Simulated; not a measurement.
## Si: the effect of functional

Si:

```
Si
1.0
    -3.32544    3.32544    1.92239
     3.32544   -3.32544    1.92239
     3.32544    3.32544   -1.92239
Si
4
Direct
  0.82120 0.17880 0.00000
  0.17880 0.82120 0.00000
  0.82120 0.82120 0.64240
  0.17880 0.17880 0.35760
```

This isn't the form of Si at room conditions, which is diamond.

Alike in all runs:

| Item | Value |
| --- | --- |
| Program | unnamed code |
| Task | band structure |
| Potentials or basis | all-electron LAPW, scalar-relativistic |
| Basis error allowed | 0.002 eV/atom |
| k mesh | 8 × 8 × 8 |
| Occupations | fermi-dirac, width 0.05 eV |
| Spin | no spin polarisation |

Task: One run gave: gap on the mesh 0.44 eV; pressure 0.1 GPa. Which functional did it use?
A. r2SCAN
B. PBEsol
C. LDA

Result: A.

| functional | cutoff | gap on the mesh (eV) | pressure (GPa) |
| --- | --- | --- | --- |
| LDA | 200 eV (chosen from the basis error) | 0.15 | -1.9 |
| PBEsol | 199 eV (chosen from the basis error) | 0.16 | -0.4 |
| r2SCAN | 199 eV (chosen from the basis error) | 0.44 | 0.1 |

A k mesh can miss the band edges.

Wall time of the runs with 4 atoms in the input: LDA band structure, 12 s; PBEsol band structure, 13 s; r2SCAN band structure, 14 s. They ran on 2 threads of Arm Neoverse V2. The times give a sense of scale, and aren't a controlled comparison. The hosts were shared, and the program was a development build.
